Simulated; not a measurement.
The system is CrWN2.

```
W Cr N
1.0
     1.42846    0.82472    5.32955
    -1.42846    0.82472    5.32955
     0.00000   -1.64944    5.32955
W Cr N
1 1 2
Direct
  0.00161 0.00161 0.00161
  0.16791 0.16791 0.16791
  0.75263 0.75263 0.75263
  0.58305 0.58305 0.58305
```

The cell comes from a database or a generator and needn't be the stable form of this composition.

Base run:

```yaml
Program: an electronic-structure code
Functional: PBE
Potentials_or_basis: built-in PAW
Cutoff: "420 eV (not typed: the program's choice for these potentials)"
k_mesh: 9 × 9 × 9
Occupations: fermi-dirac, width 0.05 eV
Spin: collinear spin, ferromagnetic start
Starting_moments: "[0.0, 3.0, 0.0, 0.0] μB"
Fixed_moment: 3 μB
```

Its results: pressure 10.8 GPa; site moments W +0.12; Cr +2.31; N +0.01, +0.04 μB; largest force 0.730 eV/Å.

Problem. The run is repeated on the same cell with these changes: fixed moment from 3 μB to 3.8 μB; moments at the start from [0.0, 3.0, 0.0, 0.0] to [0.0, 3.8, 0.0, 0.0]. What comes out?

Solution. Pressure 17.7 GPa; site moments W +0.22; Cr +2.74; N +0.03, +0.08 μB; largest force 0.904 eV/Å.

Caveats: the total moment is fixed, so each spin has its own Fermi level; a cell with one magnetic atom can't hold antiferromagnetic order, which such compounds often take; the thresholds are loose for stress.

Cost: of two timed runs behind this (PBE single point; inputs of 4 atoms), the shorter took 12 s of wall time and the longer 15 s, on 2 threads of Arm Neoverse V2. Launch command: `dft run input.yaml --threads 2 --pin off --max-ram 5632MiB --backend cpu --events-out ev --progress --plain --runs-dir out`. The hosts were shared with other jobs. The program was a development build.
